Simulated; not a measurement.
Wanted: the native input for a run.

```yaml
Task: relaxation of cell and atoms
Functional: HSEsol
Potentials_or_basis: built-in PAW
Cutoff: "420 eV (not typed: the program's choice for these potentials)"
k_mesh: 6 × 6 × 6
Occupations: fermi-dirac, width 0.05 eV
Spin: no spin polarisation
```

Crystal: AgPt.

```
Pt Ag
1.0
     1.39767    0.80695    4.74650
    -1.39767    0.80695    4.74650
     0.00000   -1.61389    4.74650
Pt Ag
1 1
Cartesian
  0.0000 0.0000 7.1197
  0.0000 0.0000 0.0000
```

The cell comes from a database or a generator and needn't be the stable form of this composition.

These files were run (other wordings do the same):

input

```
crystal:
  lattice:
    - [1.3976728764, 0.8069468114, 4.7464981863]
    - [-1.3976728764, 0.8069468114, 4.7464981863]
    - [0.0, -1.6138936228, 4.7464981863]
  atoms:
    - { symbol: Pt, position: [0.5, 0.5, 0.5] }
    - { symbol: Ag, position: [0.0, 0.0, 0.0] }
hamiltonian:
  xc:
    exchange: hjs_pbesol
    correlation: pbesol
    exx: { coeff: 0.25, omega: 0.207 }
  pseudopotentials: { kind: paw }
kpoints:
  mp_grid: { grid: [6, 6, 6] }
scf:
  occupations: { method: fermi_dirac, width: 0.05 }
output:
  forces: true
  stress: true
  eigenvalues: true
relax:
  f_tol: 0.01
  max_steps: 40
  cell: { stress_tol: 0.05 }
```

It gave:

```
Relaxed volume                         : 15.51 Å³/atom
Relaxed cell                           : a = 4.916 Å, b = 4.916 Å, c = 4.916 Å, α = 32.81°, β = 32.81°, γ = 32.81°
Space group after relaxing (to 0.05 Å) : R-3m (No. 166)
Energy gained by relaxing              : 11.8 meV/atom
Ionic steps                            : 7
Pressure after relaxing                : 0.0 GPa
Band gap on the k mesh                 : none (metal or under the smearing width)
```

Caveat: the k mesh is coarse (spacing up to 0.44 Å⁻¹), so the values aren't converged, least of all with exact exchange; the plane-wave basis is chosen anew once the cell has moved, so the energies of steps on either side of that aren't comparable; the PAW data sets come from PBE, with cores solved anew for the run's functional, which leaves a small shift of forces and pressure.

Run time: 120 s on 1 × NVIDIA H100 80GB HBM3 with 2 threads of AMD EPYC 7R13 Processor (Zen 3), with other jobs on the host, peak memory 2.5 GiB.
